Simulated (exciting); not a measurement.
Wanted: the native input for an exciting sodium run.

```yaml
Task: single point
Functional: LDA
Potentials_or_basis: all-electron LAPW+lo, shipped species files, valence relativity iora*
rgkmax: 9
k_mesh: 10 × 5 × 9
Occupations: gaussian, width 0.1 eV
Spin: no spin polarisation
outputlevel: normal
gmaxvr_cutoff_of_density_and_potential: 14 1/bohr
lmaxapw_and_lmaxmat: 10
lmaxvr: 8
nempty: 10
Valence_relativity: iora*
epsengy: 1e-05 Ha
epspot: 1e-05 Ha
maxscl: 60
Muffin-tin_radii: As 2.0, Ga 2.0 bohr
```

GaAs:

```
As Ga
1.0
     2.67506    0.00000    0.00000
     0.00000    5.26948    0.00000
     0.00000    0.00000    2.82210
As Ga
1 1
Cartesian
  0.0000 0.0000 0.0017
  0.0000 2.6347 1.8326
```

Measurements of this composition are mostly on another form, of space group No. 216.

One way to write it, as run:

input.xml

```xml
<input>
  <title>GaAs</title>
  <structure speciespath="./" tshift="false">
    <crystal scale="1">
      <basevect>5.055136436120 0.000000000000 0.000000000000</basevect>
      <basevect>0.000000000000 9.957870239741 0.000000000000</basevect>
      <basevect>0.000000000000 0.000000000000 5.332996096306</basevect>
    </crystal>
    <species speciesfile="As.xml" rmt="2">
      <atom coord="0.000000000000 0.000000000000 0.000613000000"/>
    </species>
    <species speciesfile="Ga.xml" rmt="2">
      <atom coord="0.000000000000 0.500000000000 0.649387000000"/>
    </species>
  </structure>
  <groundstate do="fromscratch" ngridk="10 5 9" rgkmax="9" gmaxvr="14" lmaxapw="10" lmaxmat="10" lmaxvr="8" xctype="LDA_PW" stype="Gaussian" swidth="0.00367493" nempty="10" ValenceRelativity="iora*" epsengy="1e-05" epspot="1e-05" maxscl="60" tforce="true" outputlevel="normal"/>
  <properties>
    <chargedensityplot>
      <plot3d>
        <box grid="14 27 15">
          <origin coord="0 0 0"/>
          <point coord="1 0 0"/>
          <point coord="0 1 0"/>
          <point coord="0 0 1"/>
        </box>
      </plot3d>
    </chargedensityplot>
    <elfplot>
      <plot3d>
        <box grid="14 27 15">
          <origin coord="0 0 0"/>
          <point coord="1 0 0"/>
          <point coord="0 1 0"/>
          <point coord="0 0 1"/>
        </box>
      </plot3d>
    </elfplot>
    <exccplot>
      <plot3d>
        <box grid="14 27 15">
          <origin coord="0 0 0"/>
          <point coord="1 0 0"/>
          <point coord="0 1 0"/>
          <point coord="0 0 1"/>
        </box>
      </plot3d>
    </exccplot>
  </properties>
</input>
```

Potentials or basis: all-electron LAPW+lo, shipped species files, valence relativity iora*.

The run is started by

```console
$ OMP_NUM_THREADS=1 exciting_smp
```

It gave:

- Largest force: 0.096 eV/Å
- Band gap on the k mesh: none (metal or under the smearing width)
- All electrons inside the program's atomic spheres: As 30.27; Ga 28.78 (radii As 2.0, Ga 2.0 bohr)
- Density of states at the Fermi level: 1.02 states/eV per cell

Caveat: the log's total energy holds no entropy term; the free energy is that total less TS from the occupations.

Run time: 12 min on 1 thread of Arm Neoverse V1, with other jobs on the host, peak memory 0.14 GiB.
